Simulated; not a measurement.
A plane-wave DFT run (scalar-relativistic PAW potentials unless the input names others): input and command.

```yaml
crystal:
  lattice:
    - [3.9972591552, 2.3078186492, 2.6207600052]
    - [-3.9972591552, 2.3078186492, 2.6207600052]
    - [0.0, -4.6156372985, 2.6207600052]
  atoms:
    - { symbol: Si, position: [0.7148240461, 0.2851759539, 0.5] }
    - { symbol: Si, position: [0.5, 0.7148240461, 0.2851759539] }
    - { symbol: Si, position: [0.2851759539, 0.5, 0.7148240461] }
    - { symbol: O, position: [0.3089712515, 0.6910287485, 0.5] }
    - { symbol: O, position: [0.5, 0.3089712515, 0.6910287485] }
    - { symbol: O, position: [0.6910287485, 0.5, 0.3089712515] }
    - { symbol: O, position: [0.0, 0.3336112381, 0.6663887619] }
    - { symbol: O, position: [0.6663887619, 0.0, 0.3336112381] }
    - { symbol: O, position: [0.3336112381, 0.6663887619, 0.0] }
basis:
  ecutwfc: 420
kpoints:
  mp_grid: { grid: [6, 6, 6] }
hamiltonian:
  xc: pbesol
scf:
  max_iter: 60
output:
  forces: true
  eigenvalues: true
  stress: true
```

```bash
dft run input.yaml --threads 2 --pin off --max-ram 5120MiB --backend cpu --events-out ev --progress --plain --runs-dir out
```

Q: Will this input run?

A: The program refuses it, because of no occupation method (scf.occupations: {"method": "gaussian", "width": 0.05} → not typed). With the sound run's settings it is accepted.

Abridged log:
```
Error: YAML parse error: `scf.occupations.method` is required: fixed only where the cell keeps a band gap throughout the run, explicit beside scf.occupations.values (under evaluate: without them), else a smearing such as fermi_dirac (scf.occupations.width is optional; its entry in the input reference gives the default)
```